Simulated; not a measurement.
Method: PBE+U (U_eff = 6 eV on Eu 4f), scalar-relativistic; collinear spin; PAW, 420 eV, Γ-centred 8×8×8 mesh, 0.05 eV Gaussian smearing. The datasets are the program's generated set soft_2.

A compound EuXAs has these computed properties.

```json
{"Space group": "I4_1md (No. 109)", "Conventional cell": "a = 4.312 Å, b = 4.312 Å, c = 14.997 Å, α = 90.00°, β = 90.00°, γ = 90.00°", "Volume": "23.24 Å³/atom", "Band gap": "zero (metallic)", "Density of states at the Fermi level": "0.41 states/(eV·atom)", "Magnetic state": "ferromagnetic (the only order tried)", "Site spin moments": "Eu 6.91 μB", "Spin moment of the cell": "13.97 μB", "Bader charges": "As -0.43; Eu 1.32; X -0.89 e", "f electrons (orthogonalised atomic orbitals)": "Eu 6.98"}
```

Sites: As on 4a, Eu on 4a, X on 4a.

Task: Which element is X?
A. Au
B. Ir
C. Pt
D. Os

Result: C. X is Pt, so the compound is EuPtAs.

The chain of runs began from a structure of the Materials Project database, expanded in volume; all values here are this work's own. Such entries can be computed or ordered models and not known phases.

These numbers lack spin–orbit coupling. The run wasn't fully tested for a lower electronic state. Site moments are of spin, integrated over atomic spheres.

Run time: the run behind this (6 atoms in its input, 2 SCF iterations) took 4.3 min of wall time on 4 threads of Arm Neoverse V2, with a peak memory of 3.1 GiB. Launch command: `dft run input.yaml --threads 4 --pin off --max-ram 7168MiB --backend cpu --events-out ev --progress --plain --runs-dir out`. The host was shared, and the program was a development build.
